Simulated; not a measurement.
Input and command of a calculation (plane waves; scalar-relativistic PAW potentials unless the input names others):

```yaml
crystal:
  lattice:
    - [3.8417188846, 0.0, 0.0]
    - [-1.9208594423, 3.3270261483, 0.0]
    - [0.0, 0.0, 6.33293273]
  atoms:
    - { symbol: Ga, position: [0.6666666667, 0.3333333333, 0.50005449] }
    - { symbol: Ga, position: [0.3333333333, 0.6666666667, 5.449e-05] }
    - { symbol: P, position: [0.6666666667, 0.3333333333, 0.87394551] }
    - { symbol: P, position: [0.3333333333, 0.6666666667, 0.37394551] }
basis:
  ecutwfc: "120 eV"
kpoints:
  mp_grid: { grid: [12, 12, 4] }
hamiltonian:
  xc: lda
scf:
  occupations: { method: gaussian, width: 0.05 }
  max_iter: 75
output:
  forces: true
  eigenvalues: true
  stress: true
```

```bash
dft run input.yaml --threads 1 --pin off --max-ram 2560MiB --backend cpu --events-out ev --progress --plain --runs-dir out
```

Abridged log:
```
Pseudopotentials: kind: paw
Pseudopotential: Ga, paw, valence charge 13, recommended cutoff 420 eV (normal)
Pseudopotential: P, paw, valence charge 5, recommended cutoff 420 eV (normal)
Functional definition: SPW92
Crystal: 4 atoms, lattice volume = 80.944 Å³
Basis set: ecut = 120 eV, 245 PW (Γ)
Bands: 22, of which v1, the nominal top of the filled ones, is band 18 counted from 1 (17 counted from 0)
Symmetry: 12 space group operations
Space group: P63mc (ITA 186), of the structure as read, at distance tolerance 4.3e-5 Å
k-points: 57 of 576 (time reversal used)
Initial density: superposition of atomic densities (neutral atoms: chi_scale 0, normalization atom), corrected by the library's trained network
Initial wavefunctions: pseudopotential atomic-orbital guess
Functional: x = slater, c = lda
SCF iter   1: F=—  HF=-8758.525011 eV  |F-HF|=—  |Δ(HF+E_count)|=         —  Δρ=3.94e-1  dr2=5.90e1  ethr=1.77e-3  ⟨swp⟩=4.5  Hψ=4723  notcnv=0
SCF iter   2: F=—  HF=-8692.863863 eV  |F-HF|=—  |Δ(HF+E_count)|=    6.57e1  Δρ=1.40e-1  dr2=6.87e0  ethr=1.77e-3  ⟨swp⟩=4.0  Hψ=4442  notcnv=0
SCF iter   3: F=—  HF=-8683.066832 eV  |F-HF|=—  |Δ(HF+E_count)|=    9.80e0  Δρ=2.25e-2  dr2=2.58e-1  ethr=1.77e-3  ⟨swp⟩=3.1  Hψ=2991  notcnv=0
SCF iter   4: F=—  HF=-8682.890235 eV  |F-HF|=—  |Δ(HF+E_count)|=   1.77e-1  Δρ=5.00e-3  dr2=1.44e-2  ethr=7.17e-4  ⟨swp⟩=2.0  Hψ=2836  notcnv=0
SCF iter   5: F=—  HF=-8682.886681 eV  |F-HF|=—  |Δ(HF+E_count)|=   3.55e-3  Δρ=3.27e-4  dr2=9.09e-5  ethr=4.00e-5  ⟨swp⟩=2.0  Hψ=2196  notcnv=0
SCF iter   6: F=—  HF=-8682.886689 eV  |F-HF|=—  |Δ(HF+E_count)|=   7.44e-6  Δρ=1.08e-4  dr2=1.25e-5  ethr=2.53e-7  ⟨swp⟩=2.3  Hψ=1898  notcnv=0
SCF iter   7: F=—  HF=-8682.886687 eV  |F-HF|=—  |Δ(HF+E_count)|=   1.48e-6  Δρ=4.57e-5  dr2=6.45e-7  ethr=3.48e-8  ⟨swp⟩=2.0  Hψ=1710  notcnv=0
SCF iter   8: F=-8682.886687 eV  HF=-8682.886687 eV  |F-HF|=2.00e-10  |Δ(HF+E_count)|=   1.52e-7  Δρ=3.25e-6  dr2=4.56e-9  ethr=2.78e-10  ⟨swp⟩=5.3  Hψ=5109  notcnv=0
SCF 1 converged in 8 iterations: F = -8682.886687 eV  dr2 = 4.56e-9
SCF converged after 8 iterations
Free energy (F): -8682.886687 eV
Harris-Foulkes:  -8682.886687 eV  (|F-HF|=2.00e-10)
Internal energy: -8682.886687 eV  (E = F + TS)
E sigma→0 (E₀):  -8682.886687 eV
Fermi energy:    6.672732 eV
--- Forces (eV/Å), atoms counted from 1 ---
  atom   1  Ga     0.00000000     0.00000000    -0.07373125
  atom   2  Ga     0.00000000     0.00000000    -0.07373125
  atom   3  P      0.00000000     0.00000000     0.06498410
  atom   4  P      0.00000000     0.00000000     0.06498410
--- Stress (GPa, compression-positive) ---
      -34.061958       0.000000       0.000000
        0.000000     -34.061958       0.000000
        0.000000       0.000000     -22.873414
  P = ⅓ Tr σ = -30.3324 GPa (-303.324 kbar)
```

Problem. Find the fault.

Solution. The fault is a cutoff far too low (basis.ecutwfc: 420 → "120 eV", the first being the value of the sound run). Setting it back cures it. The log, from which this was withheld above, says: «Warning: basis.ecutwfc = 120 eV is below the records' recommended 420 eV, and the density's cutoff is lower with it unless basis.ecutrho_ratio is high enough to keep the records' density cutoff: compare with a run at a higher cutoff» The run converged all the same, with an energy at zero smearing 46.1 eV/atom above the reference's, pressure -30.33 GPa, largest force 0.074 eV/Å, gap on the mesh 0.85 eV, so convergence alone doesn't show that an input is right. A reference run from the same start on usual settings converged with pressure -2.77 GPa, largest force 0.008 eV/Å, gap on the mesh 1.20 eV.

The run took 5.4 s on 1 thread of Intel(R) Xeon(R) Processor @ 2.50GHz (Skylake/Cascade Lake), with other jobs on the host, peak memory 0.31 GiB.